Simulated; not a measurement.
NaFeO2:

```
CELL_PARAMETERS angstrom
1.50900 0.87122 5.33705
-1.50900 0.87122 5.33705
0.00000 -1.74245 5.33705
ATOMIC_POSITIONS crystal
Fe 0.50000 0.50000 0.50000
Na 0.00000 0.00000 0.00000
O 0.23486 0.23486 0.23486
O 0.76514 0.76514 0.76514
```

The cell is a database's computed one.

Base run:

* Program: an electronic-structure code
* Functional: revPBE
* Potentials or basis: built-in PAW
* Cutoff: 420 eV (not typed: the program's choice for these potentials)
* k mesh: 10 × 10 × 10
* Occupations: fermi-dirac, width 0.05 eV
* Spin: collinear spin, ferromagnetic start
* Starting moments: [3.0, 0.0, 0.0, 0.0] μB

Its results: band gap on the k mesh none (metal or under the smearing width); pressure 9.2 GPa; net moment 4.92 μB per cell; site moments Fe +3.80; Na +0.01; O +0.37 μB; largest force 0.258 eV/Å.

Question: After a change of settings the same cell gave: band gap on the k mesh none (metal or under the smearing width); pressure 10.6 GPa; net moment 4.97 μB per cell; site moments Fe +3.83; Na +0.01; O +0.38 μB; largest force 0.316 eV/Å. Which change was it?
A. functional from revPBE to LDA; occupations from fermi-dirac, width 0.05 eV to gaussian, width 0.02 eV
B. functional from revPBE to BLYP
C. functional from revPBE to PBEsol
D. functional from revPBE to RPBE; occupations from fermi-dirac, width 0.05 eV to gaussian, width 0.05 eV

Answer: D.

Caveats: a cell with one magnetic atom can't hold antiferromagnetic order, which such compounds often take; semilocal functionals often make such compounds metallic where correlation or magnetic order opens a gap, which also shifts bond lengths; the PAW data sets come from PBE, with cores solved anew for the run's functional, which leaves a small shift of forces and pressure.

Wall-clock times with 4 atoms in the input: revPBE band structure, 5.5 s; RPBE single point, 6 s; PBEsol band structure, 9.6 s; LDA single point, 11 s; BLYP band structure, 23 s. They ran on 2 threads of AMD EPYC 9R45 (Zen 5) or Intel Xeon 6975P-C (Granite Rapids). Launch command: `dft run input.yaml --threads 2 --pin off --max-ram 5632MiB --backend cpu --events-out ev --progress --plain --runs-dir out`. The times give a sense of scale, and aren't a controlled comparison. The hosts were shared with other jobs. The program was a development build.
